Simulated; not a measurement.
CaIrO3:

```
Ir Ca O
1.0
     1.57330   -4.93450    0.00000
     1.57330    4.93450    0.00000
     0.00000    0.00000    7.30190
Ir Ca O
2 2 6
Direct
  0.00000 0.00000 0.00000
  0.00000 0.00000 0.50000
  0.75020 0.24980 0.25000
  0.24980 0.75020 0.75000
  0.62760 0.37240 0.55050
  0.37240 0.62760 0.05050
  0.37240 0.62760 0.44950
  0.62760 0.37240 0.94950
  0.07560 0.92440 0.25000
  0.92440 0.07560 0.75000
```

- Program: an electronic-structure code
- Task: relaxation of cell and atoms
- Functional: PBEsol
- Potentials or basis: built-in PAW
- Cutoff: 420 eV (not typed: the program's choice for these potentials)
- k mesh: 9 × 9 × 4
- Occupations: fermi-dirac, width 0.05 eV
- Spin: no spin polarisation

At the start: volume 11.34 Å³/atom.

Question: How do energy, volume and symmetry change on relaxing?

Answer: It ends after 9 steps and the volume is 11.12 Å³/atom (-1.9 %); space group Cmcm (No. 63, to 0.05 Å).

The path:
| step | energy change (eV) | largest force (eV/Å) | volume (Å³) |
| --- | --- | --- | --- |
| 1 | 0.0000 | 0.3142 | 113.38 |
| 2 | -0.0540 | 0.1547 | 110.81 |
| 3 | -0.0690 | 0.0208 | 111.23 |
| 4 | -0.0691 | 0.0190 | 111.27 |
| 5 | -0.0692 | 0.0106 | 111.26 |
| 6 | -0.0691 | 0.0013 | 111.30 |
| 7 | -0.0615 | 0.0013 | 111.30 |
| 8 | -0.0620 | 0.0003 | 111.22 |
| 9 | -0.0616 | 0.0003 | 111.22 |

Final structure:
```
Ir Ca O
1.0
     1.58645   -4.83799    0.00000
     1.58645    4.83799    0.00000
     0.00000    0.00000    7.24520
Ir Ca O
2 2 6
Direct
  0.00000 0.00000 0.00000
  0.00000 0.00000 0.50000
  0.75203 0.24797 0.25000
  0.24797 0.75203 0.75000
  0.62636 0.37364 0.54902
  0.37364 0.62636 0.04902
  0.37364 0.62636 0.45098
  0.62636 0.37364 0.95098
  0.07650 0.92350 0.25000
  0.92350 0.07650 0.75000
```

The cell as given is a measured one (11.34 Å³/atom); PBEsol puts the equilibrium volume -1.9 % from it, thermal expansion not counted.

Caveat: the plane-wave basis is chosen anew once the cell has moved, so the energies of steps on either side of that aren't comparable; the pressure holds a Pulay correction of +0.7 GPa for the finite cutoff; the PAW data sets come from PBE, with cores solved anew for the run's functional, which leaves a small shift of forces and pressure.

Run time: the PBEsol cell relaxation behind this (10 atoms in its input) took 69 s of wall time on 4 threads of Arm Neoverse V2, with a peak memory of 0.71 GiB. Command: `dft run input.yaml --threads 4 --pin off --max-ram 11264MiB --backend cpu --events-out ev --progress --plain --runs-dir out`. The host was shared with other jobs. The program was a development build.
